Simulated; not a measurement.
Runs of the program on Li2O. It takes space group Fm-3m (No. 225, cubic). Conventional cell: a = 4.654 Å, b = 4.654 Å, c = 4.654 Å, α = 90.00°, β = 90.00°, γ = 90.00°. O (site symmetry m-3m) is surrounded by 8 Li at 2.02 Å. Li (site symmetry -43m) is surrounded by 4 O at 2.02 Å. The cell comes from a database or a generator and needn't be the stable form of this composition.

| task | level | cell | cutoff (eV) | smearing | points for each segment of the path | gap on the mesh (eV) | pressure (GPa) |
| --- | --- | --- | --- | --- | --- | --- | --- |
| single point | PBE | as given | 420 | gaussian 0.015 eV | - | 4.95 | -1.4 |
| single point | PBE | as given | 420 | gaussian 0.027 eV | - | 4.95 | -1.4 |
| single point | PBE | as given | 420 | gaussian 0.013 eV | - | 4.95 | -1.4 |
| single point | PBE | as given | 420 | gaussian 0.018 eV | - | 4.95 | -1.4 |
| band structure | r2SCAN | as given | 500 | fermi-dirac 0.05 eV | 14 | 5.65 | -4.1 |
| single point | PBE | as given | 420 | gaussian 0.012 eV | - | 4.95 | -1.4 |
| single point | PBE | as given | 420 | gaussian 0.017 eV | - | 4.95 | -1.4 |
| single point | PBE | as given | 420 | gaussian 0.024 eV | - | 4.95 | -1.4 |
| single point | PBE | as given | 420 | gaussian 0.025 eV | - | 4.95 | -1.4 |
| relaxation of cell and atoms | PBEsol+D4 | relaxed | 420 | fermi-dirac 0.05 eV | - | (a) | 0.0 |
| single point | PBE | as given | 420 | gaussian 0.022 eV | - | 4.95 | -1.4 |
| single point | PBE | as given | 420 | gaussian 0.021 eV | - | 4.95 | -1.4 |

Alike in all rows: potentials or basis built-in PAW; no spin polarisation; k mesh 10 × 10 × 10.

Problem. Fill in the values left out.

Solution. (a) 4.90.

Caveats: the PAW data sets come from PBE, with cores solved anew for the run's functional, which leaves a small shift of forces and pressure (some runs); the plane-wave basis is chosen anew once the cell has moved, so the energies of steps on either side of that aren't comparable (some runs).

A k mesh can miss the band edges.

Wall time of the runs with 3 atoms in the input: PBE single point (10 runs), 0.29 to 0.36 s each; r2SCAN band structure, 1.1 s; PBEsol+D4 cell relaxation, 3.2 s. They ran on 2 threads of Intel Xeon 6975P-C (Granite Rapids). Launch command: `dft run input.yaml --threads 2 --pin off --max-ram 5632MiB --backend cpu --events-out ev --progress --plain --runs-dir out`. Each time covers all that its run computed. The hosts were shared, so the times are rough. The program was a development build.
